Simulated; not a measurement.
What DFT gives for Cu$_{2}$WS$_{4}$

```yaml
crystal:
  lattice:
    - [0.00000, 5.48011, 0.00000]
    - [5.48011, 0.00000, 0.00000]
    - [2.74005, 2.74005, -5.06748]
  atoms:
    - { symbol: W, position: [0.00000, 0.00000, 0.00000] }
    - { symbol: Cu, position: [0.00000, 0.50000, 0.00000] }
    - { symbol: Cu, position: [0.50000, 0.00000, 0.00000] }
    - { symbol: S, position: [0.35700, 0.35700, 0.76220] }
    - { symbol: S, position: [0.64300, 0.11920, 0.23780] }
    - { symbol: S, position: [0.88080, 0.88080, 0.76220] }
    - { symbol: S, position: [0.11920, 0.64300, 0.23780] }
```

Level: r2SCAN, no spin polarisation; 500 eV; 5×5×5 Γ-centred mesh; methfessel-paxton occupations (width 0.2953 eV); the program, fixed geometry.

- Stress: The pressure is 3.0 GPa (compression positive), so with the atoms held at these fractions the cell would first expand; the forces are large, so a full relaxation may end otherwise. The principal stresses 2.1, 2.1, 4.7 GPa differ, so its shape would change too.
- Charges: Bader charges in e: Cu +0.55, W +1.70, S -0.70. In the mean W gives up most and S takes most.
- Contacts: Cu–S at 2.28 Å: least valence density 0.52 e/Å³ and ELF 0.22 there. W–S at 2.20 Å is left out, since its least density falls inside a PAW sphere. These are pseudo-fields; inside the PAW spheres they differ from the all-electron ones.
- Electronic structure: The gap is 1.41 eV, indirect (the least direct gap found is 2.02 eV). A semilocal functional usually gives too small a gap.
- Formation energy: -0.53 eV an atom against the elements' usual phases (free molecules for gases, crystals otherwise, with no correction for O₂ or N₂), so it is bound against them; other compounds may still compete. Relaxing would lower it.
- Forces: The largest is on S5 (and as large on other atoms): 1.00 eV/Å, components (0.33, -0.33, -0.88). It makes 151° with the line to a nearest neighbour, W1 at 2.20 Å, pointing away from it.
- Band edges: Within 0.7 eV of the edges, the states project mainly on S p (58 %) and Cu d (37 %) below the gap and on W d (51 %) and S p (35 %) above it.

Origin: a database entry at a rescaled volume. Caveats: no spin-orbit coupling, which can shift this gap by tenths of an eV; wide smearing.

The run behind this (7 atoms in its input) needed 97 s of wall time on one thread (processor not recorded). The program was a development build.
